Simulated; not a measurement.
Input and command of a plane-wave DFT calculation:

```yaml
crystal:
  lattice:
    - [4.4010700198, -1.625611416, 0.0055514129]
    - [4.4029068481, 1.6305530234, -0.0322545766]
    - [-3.6673286416, -0.077835872, 6.6314401722]
  atoms:
    - { symbol: Nb, position: [0.8132994881, 0.8394470034, 0.7837472496] }
    - { symbol: Nb, position: [0.1966806216, 0.142274464, 0.2130204993] }
    - { symbol: P, position: [0.6001001559, 0.6054199212, 0.894127944] }
    - { symbol: P, position: [0.3900167515, 0.4201074487, 0.0893171388] }
    - { symbol: P, position: [0.1715459367, 0.1357214009, 0.5486103308] }
    - { symbol: P, position: [0.7256976324, 0.9703933987, 0.4597073165] }
basis:
  ecutwfc: 420
kpoints:
  mp_grid: { grid: [10, 10, 4] }
hamiltonian:
  xc: pbesol
scf:
  occupations: { method: gaussian, width: 0.1 }
output:
  forces: true
  stress: true
  eigenvalues: true
```

```bash
dft run input.yaml --threads 1 --pin off --max-ram 2560MiB --backend cpu --events-out ev --progress --plain --runs-dir out
```

Processor: Intel(R) Xeon(R) Platinum 8259CL CPU @ 2.50GHz (Skylake/Cascade Lake), 1 thread, on a host shared with other jobs.

Q: How long does it run, and how much memory does it take?

A: About 65 s on 1 thread of Intel(R) Xeon(R) Platinum 8259CL CPU @ 2.50GHz (Skylake/Cascade Lake), on a shared host, peak memory 0.71 GiB. It solves 29 bands at 204 k points (the mesh reduced by symmetry) with about 1855 plane waves, in 7 SCF iterations.
